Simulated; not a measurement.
A sound run on MnPt3 (Pm-3m), total moment held at 6.73 μB (DFT, r2SCAN, PAW with the program's default frozen-core files, scalar-relativistic):

```yaml
crystal:
  lattice:
    - [3.9, 0.0, 0.0]
    - [0.0, 3.9, 0.0]
    - [0.0, 0.0, 3.9]
  atoms:
    - { symbol: Mn, position: [0.0, 0.0, 0.0], spin: 5.96 }
    - { symbol: Pt, position: [0.0, 0.5, 0.5], spin: 0.257 }
    - { symbol: Pt, position: [0.5, 0.0, 0.5], spin: 0.257 }
    - { symbol: Pt, position: [0.5, 0.5, 0.0], spin: 0.256 }
magnetization:
  spin_polarized: true
  initial_magnetization: 6.73
  spin_locking: { lock_magnetization: hard }
kpoints:
  mp_grid: { grid: [8, 8, 8] }
scf:
  occupations: { method: fermi_dirac, width: 0.08 }
  lower_state_search: "off"
hamiltonian:
  xc: r2scan
  pseudopotentials: { kind: paw }
output:
  forces: true
  stress: true
  eigenvalues: true
  write_density: true
  write_potential: true
  elf: true
  volumetric_format: npy
```

It converged in 17 iterations. Site moments (μB): Mn1 4.31, Pt2 0.72, Pt3 0.72, Pt4 0.72. Cell moment 6.73 μB. Pressure 9.28 GPa.

A copy of this input with one fault was run (output keys and an iteration cap apart), and the program printed:

```
Error: inconsistent input (scf.occupations.method, magnetization.initial_magnetization): a σ = 0 step fill (method: fixed, or a smearing width below the step floor) with lock_magnetization: hard fills the spin channels independently at N_up = (N_el + M)/2 = 37.865 and N_down = (N_el − M)/2 = 31.134999999999998 (N_el = 69, M = 6.73) — both must be integers for a σ = 0 step fill; set magnetization.initial_magnetization to an odd integer, or use a smearing method with a finite width, such as fermi_dirac
```

Question: What kind of fault is it?

Answer: It is fixed occupations whatever the gap:
```diff
-  occupations: { method: fermi_dirac, width: 0.08 }
+  occupations: { method: fixed }
+  max_iter: 75
```
